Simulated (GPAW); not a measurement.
The system is Zr.

```
CELL_PARAMETERS angstrom
3.23200 0.00000 0.00000
-1.61600 2.79899 0.00000
0.00000 0.00000 5.14700
ATOMIC_POSITIONS crystal
Zr 0.66667 0.33333 0.75000
Zr 0.33333 0.66667 0.25000
```

* Program: GPAW 26.7.0
* Task: relaxation of cell and atoms
* Functional: PBE
* Dispersion: D3(BJ)
* Potentials or basis: GPAW PAW data sets (gpaw-data 1.2.1)
* Cutoff: 600 eV
* Basis: pw
* k mesh: 7 × 7 × 4
* Occupations: fermi-dirac, width 0.05 eV
* Spin: no spin polarisation

At the start: pressure -3.6 GPa; volume 23.28 Å³/atom.

Problem. Where does the relaxation end?

Solution. Over 7 steps the energy falls by 9.5 meV/atom and the volume is 22.39 Å³/atom (-3.8 %); space group P6_3/mmc (No. 194, to 0.05 Å).

Step by step:
```csv
step,energy change (eV),largest force (eV/Å),pressure (GPa),volume (Å³)
1,0.0000,0.0000,-3.57,46.56
2,-0.0070,0.0000,-2.89,46.20
3,-0.0157,0.0000,-1.61,45.56
4,-0.0190,0.0002,0.07,44.77
5,-0.0190,0.0000,0.07,44.77
6,-0.0190,0.0000,0.06,44.77
7,-0.0190,0.0002,0.05,44.78
```

Final structure:
```yaml
crystal:
  lattice:
    - [3.19095, 0.00000, 0.00000]
    - [-1.59547, 2.76344, 0.00000]
    - [0.00000, 0.00000, 5.07805]
  atoms:
    - { symbol: Zr, position: [0.66667, 0.33333, 0.75000] }
    - { symbol: Zr, position: [0.33333, 0.66667, 0.25000] }
```

Caveat: the real-space grid changes only in steps as the cell moves; pairwise dispersion overbinds metals, which lowers pressure and volume.

Cost: a run of the PBE+D3(BJ) cell relaxation behind this (2 atoms in its input) took 43 s of wall time on one thread of Intel Xeon Platinum 8559C (Emerald Rapids). The host was shared with other jobs.
